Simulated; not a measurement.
HfTaCN:

```
Ta Hf N C
1.0
     1.59696    0.92200    5.23866
    -1.59696    0.92200    5.23866
     0.00000   -1.84401    5.23866
Ta Hf N C
1 1 1 1
Direct
  0.25366 0.25366 0.25366
  0.74708 0.74708 0.74708
  0.50174 0.50174 0.50174
  0.99753 0.99753 0.99753
```

The cell comes from a database or a generator and needn't be the stable form of this composition.

Base run:

| Property | Result |
| --- | --- |
| Program | unnamed code |
| Functional | LDA |
| Potentials or basis | all-electron LAPW, scalar-relativistic |
| Cutoff | 309 eV (chosen from the basis error) |
| Basis error allowed | 0.002 eV/atom |
| k mesh | 10 × 10 × 10 |
| Occupations | fermi-dirac, width 0.05 eV |
| Spin | no spin polarisation |

Its results: pressure -14.0 GPa; largest force 0.139 eV/Å.

Question: The run is repeated on the same cell with these changes: functional from LDA to PBEsol. What comes out?

Answer: Pressure -8.1 GPa; largest force 0.152 eV/Å.

PBEsol binds less tightly than LDA, so the same cell stands under more pressure.

Wall times with 4 atoms in the input: PBEsol band structure, 1.9 min; LDA band structure, 1.9 min. They ran on 2 threads of Arm Neoverse V2. Each time covers all that its run computed. The hosts were shared with other jobs. The program was a development build.
